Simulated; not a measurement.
# Co: other elements on the same sites

Theory: DFT PBEsol, scalar-relativistic, plane waves, PAW. Settings: 420 eV cutoff, 18×18×6 k-mesh, Gaussian smearing of 0.10 eV, collinear spin.

The relaxed crystal:

```
CELL_PARAMETERS angstrom
2.45521 0.00000 0.00000
-1.22761 2.12628 0.00000
0.00000 0.00000 7.96484
ATOMIC_POSITIONS crystal
Co 0.00000 0.00000 0.00000
Co 0.33333 0.66667 0.25000
Co 0.00000 0.00000 0.50000
Co 0.66667 0.33333 0.75000
```

Each substitution replaces an element on all its sites; cell and atoms are then relaxed within the symmetry of the start. The crystals needn't be the stable forms of their compositions. Mesh and smearing follow each crystal's size and gap, and collinear spin was kept, from parallel moments, in Co alone; the others ran without spin polarisation.

Energies of formation count from the elements' standard states in the same functional (gases as molecules, bromine and mercury as crystals, carbon as graphite, phosphorus as black phosphorus), at zero temperature and without zero-point motion.

Spin-orbit coupling is left out, which matters for the bands and energies of heavy elements.

Task: Rank these by volume per atom, smallest first.
A. Rh (Co→Rh)
B. Ir (Co→Ir)
C. Cd (Co→Cd)
D. Pb (Co→Pb)
E. Co (the start)

Result: E (10.40 Å³), A (13.53 Å³), B (14.08 Å³), C (20.86 Å³), D (29.97 Å³).

Task: Rank them by formation energy in this structure, most negative first. Some lie within 10 meV/atom of each other, which is a tie at this accuracy.
A. Co (the start)
B. Ir (Co→Ir)
C. Cd (Co→Cd)
D. Rh (Co→Rh)
E. Pb (Co→Pb)

Result: E (0.003 eV/atom), A (0.006 eV/atom), C (0.015 eV/atom), D (0.020 eV/atom), B (0.038 eV/atom).

Time and hardware: 10 of the runs behind this needed 1.5 s to 5.3 min of wall time each (median 53 s), on 1 to 4 threads of Arm Neoverse V1 (where recorded). Launch command of the longest: `dft run input.yaml --threads 1 --pin off --max-ram 2560MiB --backend cpu --events-out ev --progress --plain --runs-dir out`. Some hosts were shared with other jobs. The program was a development build.
